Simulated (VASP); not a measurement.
The system is BaP2Ru2.

```
Ba P Ru
1.0
    -2.01837    2.01837    6.15465
     2.01837   -2.01837    6.15465
     2.01837    2.01837   -6.15465
Ba P Ru
1 2 2
Direct
  0.00000 0.00000 0.00000
  0.65823 0.65823 0.00000
  0.34177 0.34177 0.00000
  0.75000 0.25000 0.50000
  0.25000 0.75000 0.50000
```

The cell comes from a database or a generator and needn't be the stable form of this composition.

Program: VASP 6.6.1. Alike in all runs: task single point; potentials or basis VASP PAW PBE potentials, release 64 (Ba_sv, P, Ru_pv); no spin polarisation; cell as given; cutoff (eV) 520; the mesh is coarse, so values aren't converged. Hardware: 1 thread of Intel(R) Xeon(R) Platinum 8259CL CPU @ 2.50GHz (Skylake/Cascade Lake), with other jobs on the host.

Order these runs on this cell by their wall time, lowest first.
A. level PBE+D3(BJ); k mesh 2 × 2 × 2; smearing fermi-dirac 0.272114 eV
B. level BLYP; k mesh 2 × 2 × 2; smearing gaussian 0.1 eV
C. level PBE; k mesh 6 × 6 × 6; smearing gaussian 0.1 eV

A (36 s), B (72 s), C (290 s).

Caveats: all runs use coarse meshes.
